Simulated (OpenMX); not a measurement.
CaF2 (Fluorite) in OpenMX: convergence with ElectronicTemperature

CaF2 (Fluorite):

```
Ca F
1.0
     0.00000    2.73100    2.73100
     2.73100    0.00000    2.73100
     2.73100    2.73100    0.00000
Ca F
1 2
Direct
  0.00994 0.98259 0.00849
  0.75342 0.72705 0.76251
  0.24752 0.25625 0.25564
```

The cell isn't the ideal one: atoms moved at random, drawn with an rms of 0.05 Å.

| Property | Result |
| --- | --- |
| Program | OpenMX 3.8.5 |
| Task | convergence study |
| Functional | PBE |
| Potentials or basis | OpenMX 2013 PBE set, Ca9.0-s3p2, F6.0-s2p2, grid cutoff 400 Ry |
| k mesh | 7 × 7 × 7 |
| Occupations | fermi-dirac, width 0.25852 eV |
| Spin | no spin polarisation |

These are the settings of the first run; the series varies ElectronicTemperature, with any setting tied to it.

Hardware: 1 thread of AMD EPYC 7571, with other jobs on the host.

| ElectronicTemperature | energy less the tightest run, at zero smearing (meV/atom) | SCF cycles | CPU time (s) | peak memory (GiB) |
| --- | --- | --- | --- | --- |
| 3000 K | 0.00 | 19 | 160 | 0.61 |
| 2000 K | 0.00 | 19 | 200 | 0.61 |
| 1200 K | 0.00 | 19 | 140 | 0.61 |
| 800 K | 0.00 | 19 | 170 | 0.61 |
| 500 K | 0.00 | 19 | 140 | 0.61 |
| 300 K | 0.00 | 19 | 140 | 0.61 |
| 150 K | 0.00 | 19 | 150 | 0.61 |
| 75 K | 0.00 | 19 | 150 | 0.61 |

Against the tightest run, the energy stays within 1 meV/atom from 3000 K on. The tightest run that finished is the yardstick and may itself not be fully converged.
